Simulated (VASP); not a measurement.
# MgTe (Fm-3m) in VASP: further runs, part 3 of 3

VASP 6.6.1. Earlier steps stand in the parts before.

## 4. Band structure, PBE0

File POSCAR:

```
MgTe
1.0
    0.0000000000      2.9723952200      2.9723952200
    2.9723952200      0.0000000000      2.9723952200
    2.9723952200      2.9723952200      0.0000000000
Te Mg
1 1
Direct
    0.5000000000      0.5000000000      0.5000000000
    0.0000000000      0.0000000000      0.0000000000
```

File INCAR.step1:

```
SYSTEM = MgTe
PREC = Accurate
ENCUT = 520
EDIFF = 1E-5
ISMEAR = 0
SIGMA = 0.02
LREAL = .FALSE.
LASPH = .TRUE.
NELM = 80
ALGO = Normal
ISIF = 2
LWAVE = .TRUE.
LCHARG = .FALSE.
GGA = PE
```

File INCAR.step2:

```
SYSTEM = MgTe
PREC = Accurate
ENCUT = 520
EDIFF = 1E-7
ISMEAR = 0
SIGMA = 0.02
LREAL = .FALSE.
LASPH = .TRUE.
NELM = 80
ALGO = Normal
ISIF = 2
LWAVE = .FALSE.
LCHARG = .FALSE.
GGA = PE
LHFCALC = .TRUE.
AEXX = 0.25
PRECFOCK = Fast
HFRCUT = -1
ISTART = 1
```

File KPOINTS:

```
Automatic mesh
0
G
  6 6 6
  0 0 0
```

File KPOINTS_OPT:

```
path GXWKGLUWLK,UX
8
line-mode
reciprocal
 0.0000000000  0.0000000000  0.0000000000  G
 0.5000000000  0.0000000000  0.5000000000  X

 0.5000000000  0.0000000000  0.5000000000  X
 0.5000000000  0.2500000000  0.7500000000  W

 0.5000000000  0.2500000000  0.7500000000  W
 0.3750000000  0.3750000000  0.7500000000  K

 0.3750000000  0.3750000000  0.7500000000  K
 0.0000000000  0.0000000000  0.0000000000  G

 0.0000000000  0.0000000000  0.0000000000  G
 0.5000000000  0.5000000000  0.5000000000  L

 0.5000000000  0.5000000000  0.5000000000  L
 0.6250000000  0.2500000000  0.6250000000  U

 0.6250000000  0.2500000000  0.6250000000  U
 0.5000000000  0.2500000000  0.7500000000  W

 0.5000000000  0.2500000000  0.7500000000  W
 0.5000000000  0.5000000000  0.5000000000  L

 0.5000000000  0.5000000000  0.5000000000  L
 0.3750000000  0.3750000000  0.7500000000  K

 0.6250000000  0.2500000000  0.6250000000  U
 0.5000000000  0.0000000000  0.5000000000  X
```

Potentials or basis: VASP PAW PBE potentials, release 64 (Te, Mg).

Run with:

```bash
> cat potpaw_PBE.64/Te/POTCAR potpaw_PBE.64/Mg/POTCAR > POTCAR
> cp INCAR.step1 INCAR
> mpirun -np 1 vasp_std > vasp.out
> cp INCAR.step2 INCAR
> mpirun -np 1 vasp_std > vasp.out
```

OUTCAR:

```text
SYSTEM = MgTe
   PREC = Accurate
   ENCUT = 520
   EDIFF = 1E-7
   ISMEAR = 0
   LREAL = .FALSE.
   LASPH = .TRUE.
   NELM = 80
   ISIF = 2
   GGA = PE
   LHFCALC = .TRUE.
   AEXX = 0.25
   PRECFOCK = Fast
   ISTART = 1

 ion  position               nearest neighbor table
   1  0.500  0.500  0.500-   2 2.97   2 2.97   2 2.97   2 2.97   2 2.97   2 2.97
   2  0.000  0.000  0.000-   1 2.97   1 2.97   1 2.97   1 2.97   1 2.97   1 2.97

  LATTYP: Found a face centered cubic cell.
 ALAT       =     5.9447904400

  Lattice vectors:

 A1 = (   0.0000000000,   2.9723952200,   2.9723952200)
 A2 = (   2.9723952200,   0.0000000000,   2.9723952200)
 A3 = (   2.9723952200,   2.9723952200,   0.0000000000)

Analysis of symmetry for initial positions (statically):
=====================================================================
 Subroutine PRICEL returns:
 Original cell was already a primitive cell.

 Routine SETGRP: Setting up the symmetry group for a
 face centered cubic supercell.

 Subroutine GETGRP returns: Found 48 space group operations
 (whereof 48 operations were pure point group operations)
 out of a pool of 48 trial point group operations.

The static configuration has the point symmetry O_h .

Analysis of symmetry for dynamics (positions and initial velocities):
=====================================================================
 Subroutine PRICEL returns:
 Original cell was already a primitive cell.

 Routine SETGRP: Setting up the symmetry group for a
 face centered cubic supercell.

 Subroutine GETGRP returns: Found 48 space group operations
 (whereof 48 operations were pure point group operations)
 out of a pool of 48 trial point group operations.

The dynamic configuration has the point symmetry O_h .

 Subroutine INISYM returns: Found 48 space group operations
 (whereof 48 operations are pure point group operations),
 and found     1 'primitive' translations

----------------------------------------------------------------------------------------

                                     Primitive cell

  volume of cell :      52.5230

  direct lattice vectors                    reciprocal lattice vectors
     0.000000000  2.972395220  2.972395220    -0.168214508  0.168214508  0.168214508
     2.972395220  0.000000000  2.972395220     0.168214508 -0.168214508  0.168214508
     2.972395220  2.972395220  0.000000000     0.168214508  0.168214508 -0.168214508

  length of vectors
     4.203601633  4.203601633  4.203601633     0.291356075  0.291356075  0.291356075

  position of ions in fractional coordinates (direct lattice)
     0.500000000  0.500000000  0.500000000
     0.000000000  0.000000000  0.000000000

  ion indices of the primitive-cell ions
   primitive index   ion index
                 1           1
                 2           2

----------------------------------------------------------------------------------------

 KPOINTS: Automatic mesh

Automatic generation of k-mesh.
 Grid dimensions read from file:
 generate k-points for:    6    6    6

 Generating k-lattice:

  Cartesian coordinates                     Fractional coordinates (reciprocal lattice)
[... 35 lines left out ...]
   total plane-waves  NPLWV =  32768
   dimension x,y,z NGX =    32 NGY =   32 NGZ =   32
   dimension x,y,z NGXF=    64 NGYF=   64 NGZF=   64
   ions per type =               1   1
   NGX,Y,Z   is equivalent  to a cutoff of  12.66, 12.66, 12.66 a.u.
   NGXF,Y,Z  is equivalent  to a cutoff of  25.31, 25.31, 25.31 a.u.
 SYSTEM =  MgTe
   PREC   = accura    normal or accurate (medium, high low for compatibility)
   ISTART =      1    job   : 0-new  1-cont  2-samecut
   ICHARG =      0    charge: 1-file 2-atom 10-const
   ISPIN  =      1    spin polarized calculation?
   LNONCOLLINEAR =      F non collinear calculations
   LSORBIT =      F    spin-orbit coupling
   LASPH  =      T    aspherical Exc in radial PAW
   ENCUT  =  520.0 eV  38.22 Ry    6.18 a.u.   7.82  7.82  7.82*2*pi/ulx,y,z
   NELM   =     80;   NELMIN=  2; NELMDL=  0     # of ELM steps
   EDIFF  = 0.1E-06   stopping-criterion for ELM
   LREAL  =      F    real-space projection
   EDIFFG = 0.1E-05   stopping-criterion for IOM
   NSW    =      0    number of steps for IOM
   IBRION =     -1    ionic relax: 0-MD 1-quasi-New 2-CG
   NFREE  =      0    steps in history (QN), initial steepest desc. (CG)
   ISIF   =      2    stress and relaxation
   ISYM   =      3    0-nonsym 1-usesym 2-fastsym
   POTIM  = 0.5000    time-step for ionic-motion
   TEBEG  =    0.0;   TEEND  =   0.0 temperature during run
   PSTRESS=    0.0 pullay stress
   NELECT =       8.0000    total number of electrons
   NUPDOWN=      -1.0000    fix difference up-down
   EMIN   =  10.00;   EMAX   =-10.00  energy-range for DOS
   EFERMI =   0.00;   METHOD = LEGACY
   ISMEAR =     0;   SIGMA  =   0.02  broadening in eV -4-tet -1-fermi 0-gaus
   EFERMI_NEDOS =   21; number of points for ismear=-14 and -15
   IALGO  =     38    algorithm
   IMIX   =      1    mixing-type and parameters
     AMIX     =   0.40;   BMIX     =  1.00
     AMIX_MAG =   1.60;   BMIX_MAG =  1.00
  volume/ion in A,a.u.               =      26.26       177.22
  Fermi-wavevector in a.u.,A,eV,Ry     =   0.874289  1.652166 10.400035  0.764381
  Thomas-Fermi vector in A             =   1.993799
   LORBIT       =      0    0 simple, 1 ext, 2 COOP (PROOUT), +10 PAW based schemes
   GGA     = PE    functional components
   LHFCALC =     T    Hartree Fock is set to
   PRECFOCK=fast      Normal, Fast or Accurate (Low or Medium for compatibility)
   ENCUT4O =  -1.0   cutoff for four orbital integrals eV
   NKREDX  =     1    reduce k-point grid by
   NKREDY  =     1    reduce k-point grid by
   NKREDZ  =     1    reduce k-point grid by
   AEXX    =    0.2500 exact exchange contribution
   HFSCREEN=    0.0000 screening length (either q_TF or 0.3 A-1)
   HFSCREENC=   0.0000 screening length for correlation (either q_TF or 0.3 A-1)
   ENCUTFOCK=  -1.0 apply spherical cutoff to Coloumb kernel
   IVDW    =     0    specifies the selected vdW correction
   LEPSILON=     F    determine dielectric tensor
   LRPA    =     F    only Hartree local field effects (RPA)
 non-spin polarized calculation
 Gauss-broadening in eV      SIGMA  =   0.02
  energy-cutoff  :      520.00
  volume of cell :       52.52
 maximum number of plane-waves:      1428
  NGX = 18; NGY = 18; NGZ = 18

 number of electron       7.9999999 magnetization

 Free energy of the ion-electron system (eV)
  ---------------------------------------------------
  ext. energy  EPLUGINS =         0.00000000
  ---------------------------------------------------
  free energy    TOTEN  =        -7.94084790 eV

  energy without entropy =       -7.94084790  energy(sigma->0) =       -7.94084790

 E-fermi :   3.8571     XC(G=0):  -7.1934

 val. band max:        3.7566963393   @ k =   0.0000   0.0000   0.0000
 cond. band min:       5.4456719771   @ k =   0.5000   0.5000   0.0000
 fundamental gap:      1.6889756378
 Fermi energy:         3.8571071317

 k-point     1 :       0.0000    0.0000    0.0000
  band No.  band energies     occupation
      1      -8.8270      2.00000
      2       3.7567      2.00000
      3       3.7567      2.00000
      4       3.7567      2.00000
      5       7.2946      0.00000
      6      11.2876      0.00000
      7      11.2876      0.00000
      8      11.2876      0.00000
[... 155 lines left out ...]
 k-point    16 :      -0.3333    0.5000    0.1667
  band No.  band energies     occupation
      1      -7.1104      2.00000
      2      -0.3724      2.00000
      3       0.8235      2.00000
      4       0.9795      2.00000
      5       7.4099      0.00000
      6       9.9935      0.00000
      7      11.8895      0.00000
      8      13.7356      0.00000

------------------------ aborting loop because EDIFF is reached ----------------------------------------

  FORCE on cell =-STRESS in cart. coord.  units (eV):
  Direction    XX          YY          ZZ          XY          YZ          ZX
  --------------------------------------------------------------------------------------
  -------------------------------------------------------------------------------------
  Total       -0.1997126     -0.1997126     -0.1997126      0.0000000      0.0000000     -0.0000000
  in kB       -6.0920909     -6.0920909     -6.0920909      0.0000000      0.0000000     -0.0000000
  external PRESSURE =      -6.0920909 kB  Pullay stress =       0.0000000 kB

 VOLUME and BASIS-vectors are now :
 -----------------------------------------------------------------------------
  energy-cutoff  :      520.00
  volume of cell :       52.52
      direct lattice vectors                 reciprocal lattice vectors
     0.000000000  2.972395220  2.972395220    -0.168214508  0.168214508  0.168214508
     2.972395220  0.000000000  2.972395220     0.168214508 -0.168214508  0.168214508
     2.972395220  2.972395220  0.000000000     0.168214508  0.168214508 -0.168214508

 POSITION                                       TOTAL-FORCE (eV/Angst)
 -----------------------------------------------------------------------------------
      2.97240      2.97240      2.97240         0.000000      0.000000     -0.000000
      0.00000      0.00000      0.00000        -0.000000     -0.000000      0.000000
 -----------------------------------------------------------------------------------
    total drift:                                0.000000      0.000000      0.000000

  FREE ENERGIE OF THE ION-ELECTRON SYSTEM (eV)
  ---------------------------------------------------
  free  energy   TOTEN  =        -7.9408479003 eV

  energy  without entropy=       -7.9408479003  energy(sigma->0) =       -7.94084790
```

It took 13 min on 1 thread of Intel Xeon 6975P-C (Granite Rapids), shared host; peak memory 0.25 GiB.

What came out:

```yaml
Free_energy: -7.9408 eV
Pressure: -0.6 GPa
Band_gap_on_the_k_mesh: 1.69 eV, indirect (least direct gap 3.54 eV)
Band_gap_along_the_path: 1.68 eV, indirect (least direct gap 3.54 eV)
```

Levels at the corners of the path, in eV from the valence-band top:
| point | band 1 | band 2 | band 3 | band 4 | band 5 | band 6 | band 7 | band 8 |
| --- | --- | --- | --- | --- | --- | --- | --- | --- |
| Γ | -12.59 | -0.01 | -0.01 | -0.01 | 3.53 | 7.52 | 7.52 | 7.52 |
| X | -10.91 | -4.58 | -2.02 | -2.02 | 1.68 | 4.43 | 12.01 | 12.14 |
| X | -10.91 | -4.58 | -2.02 | -2.02 | 1.68 | 4.43 | 12.01 | 12.03 |
| W | -10.86 | -3.61 | -3.61 | -2.98 | 4.71 | 6.86 | 7.98 | 7.98 |
| W | -10.86 | -3.61 | -3.61 | -2.98 | 4.71 | 6.86 | 7.98 | 7.98 |
| K | -10.91 | -4.08 | -3.74 | -1.61 | 3.06 | 6.73 | 8.83 | 10.27 |
| K | -10.91 | -4.08 | -3.74 | -1.61 | 3.06 | 6.73 | 8.83 | 10.27 |
| Γ | -12.59 | -0.01 | -0.01 | -0.01 | 3.53 | 7.52 | 7.52 | 7.52 |
| Γ | -12.59 | -0.01 | -0.01 | -0.01 | 3.53 | 7.52 | 7.52 | 7.52 |
| L | -11.30 | -5.41 | -0.57 | -0.57 | 4.52 | 5.93 | 5.93 | 7.84 |
| L | -11.30 | -5.41 | -0.57 | -0.57 | 4.52 | 5.93 | 5.93 | 7.84 |
| U | -10.91 | -4.08 | -3.74 | -1.61 | 3.06 | 6.73 | 8.83 | 10.28 |
| U | -10.91 | -4.08 | -3.74 | -1.61 | 3.06 | 6.73 | 8.83 | 10.27 |
| W | -10.86 | -3.61 | -3.61 | -2.98 | 4.71 | 6.86 | 7.98 | 7.98 |
| W | -10.86 | -3.61 | -3.61 | -2.98 | 4.71 | 6.86 | 7.98 | 7.98 |
| L | -11.30 | -5.41 | -0.57 | -0.57 | 4.52 | 5.93 | 5.93 | 7.84 |
| L | -11.30 | -5.41 | -0.57 | -0.57 | 4.52 | 5.93 | 5.93 | 7.84 |
| K | -10.91 | -4.08 | -3.74 | -1.61 | 3.06 | 6.73 | 8.83 | 10.27 |
| U | -10.91 | -4.08 | -3.74 | -1.61 | 3.06 | 6.73 | 8.83 | 10.27 |
| X | -10.91 | -4.58 | -2.02 | -2.02 | 1.68 | 4.43 | 12.01 | 12.08 |

Caveat: the PAW data sets were made with another functional, which shifts forces and pressure a little; spin-orbit coupling is left out, which moves the levels of the heavy elements.
